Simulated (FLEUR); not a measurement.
## Ti: equation of state with LDA

Ti:

```
CELL_PARAMETERS angstrom
2.95000 0.00000 0.00000
-1.47500 2.55477 0.00000
0.00000 0.00000 4.68000
ATOMIC_POSITIONS crystal
Ti 0.66667 0.33333 0.75000
Ti 0.33333 0.66667 0.25000
```

```
Program                  : FLEUR MaX-R8.1 (later development tree)
Task                     : equation of state
Functional               : LDA
Potentials or basis      : all-electron
Basis                    : FLAPW
Kmax                     : 4.1 1/bohr
k mesh                   : 10 × 10 × 6
Occupations              : fermi-dirac, width 0.05 eV
Spin                     : no spin polarisation
Gmax                     : 12.7 1/bohr
Muffin-tin radii         : Ti 2.46 bohr
lmax                     : Ti 10
lnonsphr                 : Ti 10
Local orbitals a species : Ti 5
```

- Equilibrium volume: 16.08 Å³/atom (rough: see the caveat)
- Bulk modulus at fixed shape and positions: 126 GPa (rough)

Energy against volume, from the lowest point:
```tsv
volume (Å³/atom)	energy (meV/atom)
16.577	0.00
16.930	10.55
17.636	45.61
18.341	96.51
18.694	126.97
```

Caveat: the minimum lies near or beyond the end of the volumes run; the cell was scaled at fixed shape and fractional positions, which overstates the stiffness of a crystal with free parameters, most of all of layers and chains.
